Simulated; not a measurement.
# SiRu: properties at the relaxed cell

One table from this session's results is given with a row withheld; the runs are named, their logs left out.

Program: an electronic-structure code. Level of theory: DFT PBE, scalar-relativistic, plane waves, PAW. These are calculated values, not measurements.

1 further run of the same task is left out (set aside as unsound or not needed).

**Starting point**

The structure is cubic, space group Pm-3m (No. 221). The conventional cell has a = 2.936 Å, b = 2.936 Å, c = 2.936 Å, α = 90.00°, β = 90.00°, γ = 90.00°. Si (site symmetry m-3m) is surrounded by 8 Ru at 2.54 Å. Ru (site symmetry m-3m) is surrounded by 8 Si at 2.54 Å.

Structure file:

```
Si Ru
1.0
     2.93597    0.00000    0.00000
     0.00000    2.93597    0.00000
     0.00000    0.00000    2.93597
Si Ru
1 1
Direct
  0.50000 0.50000 0.50000
  0.00000 0.00000 0.00000
```

It goes back to an entry of the Materials Project, which need not be the stable form.

This cell was relaxed beforehand with the same method: volume 12.65 Å³/atom, gap on the mesh none (metal).

Set-up of the first run:

input.yaml

```yaml
crystal:
  lattice:
    - [2.9359697279, 0.0, 0.0]
    - [0.0, 2.9359697279, 0.0]
    - [0.0, 0.0, 2.9359697279]
  atoms:
    - { symbol: Si, position: [0.5, 0.5, 0.5] }
    - { symbol: Ru, position: [0.0, 0.0, 0.0] }
basis:
  ecutwfc: 420
kpoints:
  mp_grid: { grid: [14, 14, 14] }
  band_path:
    path:
      - [[0.0, 0.0, 0.0], [0.0, 0.5, 0.0], [0.5, 0.5, 0.0], [0.0, 0.0, 0.0], [0.5, 0.5, 0.5], [0.0, 0.5, 0.0]]
      - [[0.5, 0.5, 0.5], [0.5, 0.5, 0.0]]
    npoints: 14
hamiltonian:
  xc: pbe
scf:
  occupations: { method: gaussian, width: 0.1 }
  n_extra_bands: 6
output:
  forces: true
  stress: true
  eigenvalues: true
  populations: true
  dos: { projected: true, de: 0.02, nscf_kmesh: { grid: [21, 21, 21] } }
  bader: true
```

Launch:

```sh
$ dft run input.yaml --threads 1 --pin off --max-ram 2560MiB --backend cpu --events-out ev --progress --plain --runs-dir out
```

Steps of the session up to this table: Bands, states and charges; Back to the database's cell; Point at V/V0 = 0.97; Point at V/V0 = 1.03; Volume × 0.94; Volume × 1.06; Volume × 0.91; Volume × 1.10; The cell scaled to 0.88 of its volume.

One table of the session follows, with a row left open; its other results are not shown here.

It belongs to the step «Fit of the equation of state». 

```
volume (Å³/atom)  energy above the lowest point (meV/atom)  pressure (GPa)
          11.135                                     183.4           43.78
          11.515                                      96.7           29.84
          11.895                                         ?               ?
          12.274                                       9.4            8.27
          12.654                                       0.0           -0.03
          13.034                                       8.7           -6.98
          13.413                                      32.4          -12.78
          13.919                                      83.1          -19.11
```

Estimate the missing values for volume (Å³/atom) = 11.895.

Worked estimate for «energy above the lowest point (meV/atom)». A straight line through the neighbours (11.515, 96.7) and (12.274, 9.4) gives 96.7 + (9.4 − 96.7) × (11.895 − 11.515) / (12.274 − 11.515) = 53.0; a parabola fitted to 4 rows on both sides gives 40.1.

The run gave: energy above the lowest point (meV/atom): 40.3; pressure (GPa): 18.12. In «energy above the lowest point (meV/atom)» the line misses by +12.7 and the parabola by -0.2.

Wall times with 2 atoms in the input, where recorded: PBE single point (9 runs), 1.9 to 16 s each on one thread (processor not recorded); PBE cell relaxation, 14 s on one thread of Intel Xeon Platinum 8259CL (Skylake/Cascade Lake). Each time covers all that its run computed. Some hosts were shared, and the program was a development build.
